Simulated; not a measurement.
# Zone-centre phonons of HfOs at 5 GPa: input and output

Computed with DFT PBEsol, scalar-relativistic, plane waves, PAW.

Launched with:
```bash
dft run input.yaml --threads 1 --pin off --max-ram 3072MiB --backend cpu --events-out ev --progress --plain --runs-dir out
```

Input (bare energies are in eV):
```yaml
crystal:
  lattice:
    - [3.2025261463, 0.0, 0.0]
    - [0.0, 3.2025261463, 0.0]
    - [0.0, 0.0, 3.2025261463]
  atoms:
    - { symbol: Hf, position: [0.0, 0.0, 0.0] }
    - { symbol: Os, position: [0.5, 0.5, 0.5] }
basis:
  ecutwfc: 420
kpoints:
  mp_grid: { grid: [14, 14, 14] }
hamiltonian:
  xc: pbesol
scf:
  occupations: { method: fermi_dirac, width: 0.15 }
output:
  eigenvalues: true
phonons:
  method: dfpt
  eigenvectors: true
```

Results section of the output:
```
--- Phonons (Γ-DFPT): 2 representative perturbations + reference, on 288 of 2744 k-points (Σ response iterations 7) ---
  k mesh reduced under 8 symmetry operations, with k and −k counted as one. Each operation leaves every solved perturbation unchanged. A smaller set is not used because it would not reduce the number of displacements ...
  ASR residual: 2.245e-4 → 0.000e0 eV/Å²; symmetrization residual: 2.244e-6 eV/Å²
  ASR residual per site (eV/Å²): 1.25e-4 2.24e-4
  Γ frequencies (cm⁻¹): 0.00 0.00 0.00 164.36 164.36 164.36
  non-analytic LO–TO correction: not included (Born effective charges unavailable; polar crystals: no LO–TO splitting at Γ)
```

It took 61 s on 1 thread of Arm Neoverse V2, on a shared host, peak memory 0.99 GiB.

In a metal, frequencies and elastic constants depend on the k mesh and the smearing, soft modes and shear constants most. Spin–orbit coupling is left out, which can shift energies with elements as heavy as these. Other phases may be more stable at this pressure.